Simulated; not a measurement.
CaSn3

```
Ca Sn
1.0
     4.74167    0.00000    0.00000
     0.00000    4.74167    0.00000
     0.00000    0.00000    4.74167
Ca Sn
1 3
Cartesian
  0.0000 0.0000 0.0000
  0.0000 2.3708 2.3708
  2.3708 2.3708 0.0000
  2.3708 0.0000 2.3708
```

Atom numbers follow the list: Ca1, Sn2, Sn3, Sn4.

Structure from Materials Project entry mp-11290 (possibly hypothetical), not relaxed further.

No spin–orbit coupling, which matters for the heavy atoms here.

Levels of theory: DFT, PBEsol, all-electron LAPW, scalar-relativistic; DFT, PBEsol, PAW with the program's default frozen-core files, scalar-relativistic.

For LAPW: a Γ-centred 8×8×8 k mesh, Fermi–Dirac smearing of 0.05 eV, basis error target 0.5 meV/atom, no spin polarisation. PAW takes a cutoff of 420 eV at this cell (files made with PBE, cores remade for this functional). The runs share mesh, smearing and spin set-up. Values come from LAPW unless marked.

```json
{"Pressure at this cell": "-1.58 GPa", "Band gap": "none: bands cross the Fermi level, a metal", "Density of states at the Fermi level (0.2 eV bin)": "0.73 states/eV per cell", "Löwdin charges (with 0.40 e of the cell spilling out of the atomic basis, so their sizes and signs hang on that basis)": "Ca1 1.66, Sn2 -0.42 e", "Bader charges (from the PAW run)": "Ca1 +1.24, Sn2 -0.41 e", "Volume per atom": "179.9 bohr³"}
```

Of two timed runs behind this (inputs of 4 atoms), the shorter took 27 s of wall time and the longer 92 s, on one thread of Arm Neoverse V1. Launch command: `dft run input.yaml --threads 1 --pin off --max-ram 4096MiB --backend cpu --events-out ev --progress --plain --runs-dir out`. The hosts were shared, so the times are rough. The program was a development build.
